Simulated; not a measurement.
A series in volume per atom on CuCl

Plane-wave density functional theory, PAW datasets, Gaussian smearing 0.05 eV: Kohn-Sham gaps of one periodic cell over its k-point mesh and, where one was run, its band path; band edges are those on the mesh. The results are calculated, by an electronic-structure code.

Cell of the first row (space group F-43m, No. 216):
```
CELL_PARAMETERS angstrom
0.00000 2.71190 2.71190
2.71190 0.00000 2.71190
2.71190 2.71190 0.00000
ATOMIC_POSITIONS crystal
Cu 0.00000 0.00000 0.00000
Cl 0.75000 0.75000 0.75000
```

Settings of every row: paw set soft_2; functional PBE; spin treatment none; moment partition spheres; spin axis none; wave cutoff 420 eV; k mesh 6x6x6; SCF start atoms; lower state search light; symmetry use detected.

Atom first moment, atom hubbard u: 0 on all atoms.

Limits: coarse k-point mesh; semilocal functionals tend to give too small a gap.

Limits of some rows: a gap on the mesh alone may be smaller or close between its points (row 1, 4, 5).

| row | volume per atom (Å³) | direct gap (eV) | band gap (eV) |
| --- | --- | --- | --- |
| 1 | 19.945 | 0.525 | 0.525 |
| 2 | 20.023 | 0.519 | 0.519 |
| 3 | 20.104 | ? | ? |
| 4 | 20.285 | 0.496 | 0.496 |
| 5 | 20.435 | 0.483 | 0.483 |

Question: what direct gap should row 3 give?

Worked fit of direct gap. Take t = volume per atom − 20, in Å³. The shown rows have t = -0.055, 0.023, 0.285, 0.435. Their means are 0.172 and 0.5058 eV; the sums about the means are S_tt = 0.1557 and S_ty = -0.01343, whose ratio is the slope. Least squares give direct gap = 0.5206 − 0.0863 × t eV. All shown rows lie on it to the printed digit. The withheld row has t = 0.104, so the fit gives 0.5206 − 0.0863 × (0.104) = 0.512 eV.

The calculation gave 0.511 eV. The fit lies 0.001 eV (2.4 % of the column's range) above it, one unit of the last digit.

The other values of row 3: band gap 0.511 eV.

Cost: 5 timed runs behind this (PBE single point; inputs of 2 atoms) took 0.31 to 0.47 s of wall time each (median 0.44 s), on 4 threads of Arm Neoverse V2 or Intel Xeon 6975P-C (Granite Rapids). Launch command: `dft run input.yaml --threads 4 --pin off --max-ram 7168MiB --backend cpu --events-out ev --progress --plain --runs-dir out`. The hosts were shared with other jobs. The program was a development build.
